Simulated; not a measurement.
All cells below were computed with PBE (plane-wave PAW, no spin polarisation, atoms fixed as given).

Question: Which of them gave these results: no gap, pressure 1.5 GPa, largest force 0.20 eV/Å, largest positive Bader charge +1.47 e?
A.
LaGe2Rh2 (420 eV, 9×9×9 mesh on the cell that ran, as a rule the primitive one, fermi-dirac 0.1 eV)
```
Rh La Ge
1.0
     0.00000    4.21220    0.00000
     4.21220    0.00000    0.00000
     2.10610    2.10610   -5.26142
Rh La Ge
2 1 2
Direct
  0.75000 0.25000 0.50000
  0.25000 0.75000 0.50000
  0.00000 0.00000 0.00000
  0.37500 0.37500 0.25000
  0.62500 0.62500 0.75000
```
B.
Nb3Pb (420 eV, 7×7×7 mesh on the cell that ran, as a rule the primitive one, fermi-dirac 0.1171 eV)
```cif
data_structure
_symmetry_space_group_name_H-M 'Pm-3n'
_symmetry_Int_Tables_number 223
_cell_length_a 5.3028
_cell_length_b 5.3028
_cell_length_c 5.3028
_cell_angle_alpha 90.000
_cell_angle_beta 90.000
_cell_angle_gamma 90.000
_cell_volume 149.11
loop_
_atom_site_label
_atom_site_type_symbol
_atom_site_symmetry_multiplicity
_atom_site_Wyckoff_symbol
_atom_site_fract_x
_atom_site_fract_y
_atom_site_fract_z
_atom_site_occupancy
Nb1 Nb 6 c 0.25000 0.00000 0.50000 1
Pb1 Pb 2 a 0.00000 0.00000 0.00000 1
```
C.
LaMgAu (420 eV, 5×5×8 mesh on the cell that ran, as a rule the primitive one, fermi-dirac 0.1 eV)
Space group P-62m (No. 189). a = 7.741 Å, b = 7.741 Å, c = 4.224 Å, α = 90.00°, β = 90.00°, γ = 120.00°
```
atom  site  symmetry       x       y       z
  La    3f       m2m  0.5845  0.0000  0.0000
  Mg    3g       m2m  0.2390  0.0000  0.5000
  Au    2d      -6..  0.3333  0.6667  0.5000
  Au    1a      -62m  0.0000  0.0000  0.0000
```

Answer: A. The others gave LaMgAu: no gap, 3.3 GPa; Nb3Pb: no gap, 6.7 GPa.

Origins: LaMgAu, a database entry at a rescaled volume; LaGe2Rh2, a known structure type with other elements, at an estimated volume; Nb3Pb, a database entry at a rescaled volume. Caveats for one or more cells: many states at the Fermi level without spin polarisation, so a magnetic state may lie lower.

Timing: 3 timed runs behind this (inputs of 5 to 9 atoms) took 33 to 71 s of wall time each, on one thread (processor not recorded). The program was a development build.
